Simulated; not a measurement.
CsHF2 (I4/mcm) from a database structure at its r2SCAN geometry, run in a PAW code at 4 levels of theory. Calculated for a static, non-magnetic cell.

The PBE+SOC input:
```yaml
crystal:
  lattice:
    - [-3.0564638275, 3.0564638275, 3.9084153383]
    - [3.0564638275, -3.0564638275, 3.9084153383]
    - [3.0564638275, 3.0564638275, -3.9084153383]
  atoms:
    - { symbol: Cs, position: [0.75, 0.75, 0.0] }
    - { symbol: Cs, position: [0.25, 0.25, 0.0] }
    - { symbol: H, position: [0.5, 0.0, 0.5] }
    - { symbol: H, position: [0.0, 0.5, 0.5] }
    - { symbol: F, position: [0.3683085497, 0.8683085497, 0.2366170994] }
    - { symbol: F, position: [0.8683085497, 0.6316914503, 0.5] }
    - { symbol: F, position: [0.6316914503, 0.1316914503, 0.7633829006] }
    - { symbol: F, position: [0.1316914503, 0.3683085497, 0.5] }
kpoints:
  mp_grid: { grid: [6, 6, 6] }
  band_path:
    path:
      - [0.0, 0.0, 0.0]
      - [0.0, 0.0, 0.5]
      - [0.25, 0.25, 0.25]
      - [0.0, 0.5, 0.0]
      - [0.5, 0.5, -0.5]
      - [0.4028893068, 0.5971106932, -0.4028893068]
      - [-0.4028893068, 0.4028893068, 0.4028893068]
      - [-0.3057786136, 0.3057786136, 0.5]
      - [0.5, 0.5, -0.3057786136]
    npoints: 1
hamiltonian:
  xc: pbe
scf:
  occupations: { method: fixed }
  n_extra_bands: 12
magnetization:
  noncollinear: true
  spin_orbit: true
output:
  forces: true
  stress: true
  eigenvalues: true
```

Main results, then, where recorded, the levels near the gap in eV from the Fermi energy (columns number the bands from 0), one row a point of the path (Γ, X, P, N, M, S, S₀, R, G):
```
Crystal: 8 atoms, lattice volume = 146.049 Å³
Symmetry: 16 space group operations + 16 with time reversal
Magnetic group: BNS 140.542 (UNI 1202)
```
```
Basis set: ecut = 420 eV, 2901 PW (Γ)
k-points: 30 of 216
SCF 1 converged in 9 iterations: F = -14622.267746 eV  dr2 = 6.39e-9
Free energy (F): -14622.267746 eV
Fermi energy:    0.786487 eV
--- Forces (eV/Å), atoms counted from 1 ---
  atom   1  Cs      0.00000      0.00000      0.00000
  atom   2  Cs      0.00000      0.00000      0.00000
  atom   3  H       0.00000      0.00000      0.00000
  atom   4  H       0.00000      0.00000      0.00000
  atom   5  F     -0.17633    -0.17633      0.00000
  atom   6  F       0.17633    -0.17633      0.00000
  atom   7  F       0.17633      0.17633      0.00000
  atom   8  F     -0.17633      0.17633      0.00000
--- Stress (GPa, compression-positive) ---
        2.042496       0.000000       0.000000
        0.000000       2.042496       0.000000
        0.000000       0.000000       1.212580
  P = ⅓ Tr σ = 1.7659 GPa (17.659 kbar)
```
```tsv
band_38	band_39	band_40	band_41	band_42	band_43	band_44	band_45	band_46	band_47	band_48	band_49	band_50	band_51	band_52	band_53
-0.335	-0.335	-0.296	-0.296	-0.205	-0.205	-0.081	-0.081	0.000	0.000	6.629	6.629	7.983	7.983	8.407	8.407
-0.518	-0.518	-0.449	-0.449	-0.413	-0.413	-0.332	-0.332	-0.115	-0.115	8.139	8.139	8.464	8.464	8.896	8.896
-0.452	-0.452	-0.387	-0.387	-0.387	-0.387	-0.304	-0.304	-0.304	-0.304	8.607	8.607	8.607	8.607	9.170	9.170
-0.508	-0.508	-0.415	-0.415	-0.415	-0.415	-0.173	-0.173	-0.173	-0.173	8.616	8.616	8.616	8.616	9.787	9.787
-0.420	-0.420	-0.398	-0.398	-0.396	-0.396	-0.356	-0.356	-0.262	-0.262	7.610	7.610	8.494	8.494	8.727	8.727
-0.445	-0.445	-0.404	-0.404	-0.375	-0.375	-0.348	-0.348	-0.290	-0.290	7.828	7.828	8.705	8.705	8.950	8.950
-0.445	-0.445	-0.404	-0.404	-0.375	-0.375	-0.348	-0.348	-0.290	-0.290	7.828	7.828	8.705	8.705	8.950	8.950
-0.420	-0.420	-0.414	-0.414	-0.380	-0.380	-0.363	-0.363	-0.300	-0.300	8.052	8.052	8.706	8.706	8.875	8.875
-0.420	-0.420	-0.414	-0.414	-0.380	-0.380	-0.363	-0.363	-0.300	-0.300	8.052	8.052	8.706	8.706	8.875	8.875
```

The PBE+SOC gap is direct at Γ: 6.63 eV.

Q: In the first input these blocks are replaced (the band path and keys that only write files left aside):
```yaml
hamiltonian:
  xc: r2scan
scf:
  occupations: { method: fixed }
  n_extra_bands: 6
```
(magnetization left out)
What comes out?

A:
```
Basis set: ecut = 500 eV, 3695 PW (Γ)
k-points: 30 of 216
SCF 1 converged in 7 iterations: F = -14650.462469 eV  dr2 = 4.75e-9
Free energy (F): -14650.462469 eV
Fermi energy:    0.207661 eV
--- Forces (eV/Å), atoms counted from 1 ---
  atom   1  Cs      0.00000      0.00000      0.00000
  atom   2  Cs      0.00000      0.00000      0.00000
  atom   3  H       0.00000      0.00000      0.00000
  atom   4  H       0.00000      0.00000      0.00000
  atom   5  F     -0.00266    -0.00266      0.00000
  atom   6  F       0.00266    -0.00266      0.00000
  atom   7  F       0.00266      0.00266      0.00000
  atom   8  F     -0.00266      0.00266      0.00000
--- Stress (GPa, compression-positive) ---
        0.031009       0.000000       0.000000
        0.000000       0.031009       0.000000
        0.000000       0.000000       0.012201
  P = ⅓ Tr σ = 0.0247 GPa (0.247 kbar)
```
```tsv
band_19	band_20	band_21	band_22	band_23	band_24	band_25	band_26
-0.303	-0.276	-0.110	-0.110	0.000	7.332	8.730	9.092
-0.493	-0.373	-0.332	-0.298	-0.110	8.808	9.241	9.739
-0.394	-0.318	-0.318	-0.310	-0.310	9.315	9.315	9.932
-0.433	-0.377	-0.377	-0.157	-0.157	9.300	9.300	10.524
-0.386	-0.386	-0.293	-0.293	-0.248	8.212	9.146	9.410
-0.420	-0.336	-0.307	-0.306	-0.271	8.438	9.365	9.647
-0.420	-0.336	-0.307	-0.306	-0.271	8.438	9.365	9.647
-0.392	-0.355	-0.318	-0.314	-0.283	8.669	9.380	9.630
-0.392	-0.355	-0.318	-0.314	-0.283	8.669	9.380	9.630
```
The r2SCAN gap is direct at Γ: 7.33 eV. The mean stress is close to zero (0.02 GPa).

HSE06. Against the first input these blocks differ (the band path and keys that only write files left aside):
```yaml
kpoints:
  mp_grid: { grid: [4, 4, 4] }
hamiltonian:
  xc: hse06
scf:
  occupations: { method: fixed }
  n_extra_bands: 6
```
(magnetization left out)

```
Basis set: ecut = 420 eV, 2901 PW (Γ)
k-points: 13 of 64
SCF 1 stopped early in 2 iterations: F = -14613.747446 eV  dr2 = 1.07e-4
Exchange kernel: α = 0.2500, screened, ω = 0.2079 Å⁻¹, Wigner–Seitz truncation, v(0) = 1046.5537 eV·Å³, q-mesh 4×4×4
SCF 2 stopped early in 7 iterations: F = -14622.897172 eV  dr2 = 4.01e-7
hybrid outer 1: dexx = +1.376e-2 eV, tail = 1.93e-5 eV
SCF 3 converged in 4 iterations: F = -14622.897518 eV  dr2 = 4.82e-10
hybrid outer 2: dexx = +3.596e-7 eV, tail = 1.00e-8 eV, Δε = 1.19e-3 eV, ΔF = 1.07e-3 eV/Å
Free energy (F): -14622.897518 eV
Fermi energy:    -0.839146 eV
--- Forces (eV/Å), atoms counted from 1 ---
  atom   1  Cs      0.00000      0.00000      0.00000
  atom   2  Cs      0.00000      0.00000      0.00000
  atom   3  H       0.00000      0.00000      0.00000
  atom   4  H       0.00000      0.00000      0.00000
  atom   5  F       0.13292      0.13292      0.00000
  atom   6  F     -0.13292      0.13292      0.00000
  atom   7  F     -0.13292    -0.13292      0.00000
  atom   8  F       0.13292    -0.13292      0.00000
--- Stress (GPa, compression-positive) ---
        0.479628       0.000000       0.000000
        0.000000       0.479628       0.000000
        0.000000       0.000000       0.705646
  P = ⅓ Tr σ = 0.5550 GPa (5.550 kbar)
```
```tsv
band_19	band_20	band_21	band_22	band_23	band_24	band_25	band_26
-0.277	-0.277	-0.134	-0.134	0.000	8.622	10.020	10.433
-0.579	-0.348	-0.344	-0.285	-0.137	10.146	10.554	10.975
-0.439	-0.364	-0.364	-0.295	-0.295	10.629	10.629	11.277
-0.481	-0.356	-0.356	-0.176	-0.176	10.655	10.655	11.877
-0.455	-0.455	-0.335	-0.239	-0.239	9.596	10.485	10.749
-0.496	-0.395	-0.369	-0.254	-0.240	9.823	10.706	10.988
-0.496	-0.395	-0.369	-0.254	-0.240	9.823	10.706	10.988
-0.458	-0.417	-0.383	-0.259	-0.248	10.056	10.714	10.940
-0.458	-0.417	-0.383	-0.259	-0.248	10.056	10.714	10.940
```

The HSE06 gap is direct at Γ: 8.62 eV. The mean pressure at these positions is +0.6 GPa, compression counted positive. (The program warns that its thresholds are loose for a hybrid's stress.)

Q: Another run on the same cell gave
```
Basis set: ecut = 420 eV, 2901 PW (Γ)
k-points: 13 of 64
SCF 1 stopped early in 2 iterations: F = -14613.747558 eV  dr2 = 1.08e-4
SCF 2 stopped early in 6 iterations: F = -14621.359364 eV  dr2 = 7.22e-7
hybrid outer 1: dexx = +1.780e-2 eV, tail = 2.46e-5 eV
SCF 3 converged in 6 iterations: F = -14621.359816 eV  dr2 = 2.69e-9
hybrid outer 2: dexx = +5.629e-7 eV, tail = 1.72e-8 eV, Δε = 9.25e-4 eV, ΔF = 1.74e-3 eV/Å
Free energy (F): -14621.359816 eV
Fermi energy:    -1.245925 eV
--- Forces (eV/Å), atoms counted from 1 ---
  atom   1  Cs      0.00000      0.00000      0.00000
  atom   2  Cs      0.00000      0.00000      0.00000
  atom   3  H       0.00000      0.00000      0.00000
  atom   4  H       0.00000      0.00000      0.00000
  atom   5  F       0.12599      0.12599      0.00000
  atom   6  F     -0.12599      0.12599      0.00000
  atom   7  F     -0.12599    -0.12599      0.00000
  atom   8  F       0.12599    -0.12599      0.00000
--- Stress (GPa, compression-positive) ---
        0.455937       0.000000       0.000000
        0.000000       0.455937       0.000000
        0.000000       0.000000       0.649349
  P = ⅓ Tr σ = 0.5204 GPa (5.204 kbar)
```
```tsv
band_19	band_20	band_21	band_22	band_23	band_24	band_25	band_26
-0.280	-0.280	-0.137	-0.137	0.000	9.391	10.790	11.214
-0.589	-0.354	-0.349	-0.289	-0.139	10.924	11.329	11.749
-0.445	-0.371	-0.371	-0.299	-0.299	11.411	11.411	12.057
-0.489	-0.361	-0.361	-0.178	-0.178	11.436	11.436	12.663
-0.464	-0.464	-0.343	-0.242	-0.242	10.372	11.268	11.531
-0.505	-0.402	-0.377	-0.257	-0.243	10.600	11.489	11.771
-0.505	-0.402	-0.377	-0.257	-0.243	10.600	11.489	11.771
-0.465	-0.424	-0.390	-0.262	-0.251	10.834	11.497	11.715
-0.465	-0.424	-0.390	-0.262	-0.251	10.834	11.497	11.715
```
Which level of theory gave it?

A: It is PBE0, judged by the exchange loop and the size of the gap (a near hybrid could fit too), on 4×4×4; the blocks that differ from the first input, but for the band path:
```yaml
kpoints:
  mp_grid: { grid: [4, 4, 4] }
hamiltonian:
  xc: pbe0
scf:
  occupations: { method: fixed }
  n_extra_bands: 6
```
(magnetization left out)
PBE0 gives a direct gap of 9.39 eV at Γ. With the atoms held, the mean pressure is +0.5 GPa (compression positive). The stress of a hybrid is loosely converged here.

Small level splittings and stresses of the hybrids carry the error of their coarser meshes.

Totals of different functionals, or with and without spin-orbit coupling, can't be compared.

Only the levels marked +SOC include spin-orbit coupling.

Timing: 7 timed runs behind this (inputs of 8 atoms) took 4.1 to 77 s of wall time each (median 17 s), on 4 threads of Arm Neoverse V2. Among them: PBE band structure, 4.1 s; r2SCAN single point, 5.1 s; PBE relaxation, 14 s; r2SCAN relaxation, 17 s; HSE06 single point, 76 s; PBE0 single point, 77 s. Launch command: `dft run input.yaml --threads 4 --pin off --max-ram 5529MiB --backend cpu --events-out ev --progress --plain --runs-dir out`. The times give a sense of scale, and aren't a controlled comparison. The hosts were shared, so the times are rough. The program was a development build.
